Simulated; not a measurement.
## CsO2 (COD cell start) from one functional to the next

The compound was started in one structure type and brought to zero pressure at each level (plane-wave PAW code unnamed, Gaussian smearing of 0.05 eV, scalar-relativistic unless SOC, spin–orbit coupling, is named).

The start was a cell as deposited in COD.

The cell at PBEsol (neighbours within 15 % of each site's shortest distance, so a longer bond may be listed from one end only): Symmetry: I4/mmm, No. 139, tetragonal system. The conventional cell has a = 4.324 Å, b = 4.324 Å, c = 7.114 Å, α = 90.00°, β = 90.00°, γ = 90.00°. Cs (site symmetry 4/mmm) has 10 O at 2.89 to 3.13 Å as nearest neighbours. O (site symmetry 4mm) has 1 O at 1.33 Å as nearest neighbours.

| level | cutoff (eV) | k-mesh | final group | a (Å) | c (Å) | V (Å³/atom) | gap (eV) | B0 (GPa) | E_f (eV/atom) |
| --- | --- | --- | --- | --- | --- | --- | --- | --- | --- |
| PBEsol | 420 | 10×10×10 | I4/mmm | 4.324 | 7.114 | 22.17 | metal | 23 | -0.85 |
| PBE | 420 | 10×10×10 | I4/mmm | 4.466 | 7.323 | 24.34 | metal | 18 | -0.80 |

Volumes against PBE: PBEsol −8.9 %. PBEsol < PBE is the usual order of volumes: a stronger gradient correction lowers the energy of inhomogeneous, expanded densities and so lengthens the bonds (here 3.2 % in length from PBEsol to PBE, a third of the change in volume). The formation energy spans 0.05 eV/atom over the functionals (PBEsol lowest, PBE highest); the spread holds the functional's effect on the elements as well as on the compound.

The PAW datasets are PBE ones. E_f is the formation energy from the elements run alike, at 0 K, without zero-point energy or any correction for the binding of gas molecules; it is good to about 0.01 eV/atom as a calculation.

All runs used the PAW datasets of the set soft_2.

Wall-clock times with 3 atoms in the input, where recorded: PBEsol single point, 13 s on 4 threads; PBE fixed-volume relaxation (4 runs), 13 to 22 s each on 2 threads; PBEsol fixed-volume relaxation (4 runs), 18 to 21 s each on 4 threads; PBE single point, 22 s on 2 threads. They ran on Arm Neoverse V2 (where recorded). Launch command of the longest: `dft run input.yaml --threads 2 --pin off --max-ram 2662MiB --backend cpu --events-out ev --progress --plain --runs-dir out`. Each time covers all that its run computed. Some hosts were shared, and the program was a development build.
